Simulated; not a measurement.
KCoF3:

```
Co K F
1.0
     4.07100    0.00000    0.00000
     0.00000    4.07100    0.00000
     0.00000    0.00000    4.07100
Co K F
1 1 3
Cartesian
  2.0355 2.0355 2.0355
  0.0000 0.0000 0.0000
  2.0355 2.0355 0.0000
  2.0355 0.0000 2.0355
  0.0000 2.0355 2.0355
```

Base run:

- Program: an electronic-structure code
- Functional: PBE
- Potentials or basis: built-in PAW
- Cutoff: 420 eV (not typed: the program's choice for these potentials)
- k mesh: 6 × 6 × 6
- Occupations: fermi-dirac, width 0.05 eV
- Spin: collinear spin, ferromagnetic start
- Starting moments: [2.0, 0.0, 0.0, 0.0, 0.0] μB
- Fixed moment: 2 μB

Its results: pressure -0.6 GPa; site moments Co +1.79; K -0.00; F +0.03 μB.

The run is repeated on the same cell with these changes: fixed moment from 2 μB to 0.5 μB; moments at the start from [2.0, 0.0, 0.0, 0.0, 0.0] to [0.5, 0.0, 0.0, 0.0, 0.0]. What comes out?

Pressure -3.1 GPa; site moments Co +0.48; K -0.00; F -0.01 μB.

Caveats: the total moment is fixed, so each spin has its own Fermi level; a cell with one magnetic atom can't hold antiferromagnetic order, which such compounds often take; the thresholds are loose for stress.

Timing: of two timed runs behind this (PBE single point; inputs of 5 atoms), the shorter took 5.5 s of wall time and the longer 5.6 s, on 2 threads of Intel Xeon Platinum 8259CL (Skylake/Cascade Lake). The hosts were shared, and the program was a development build.
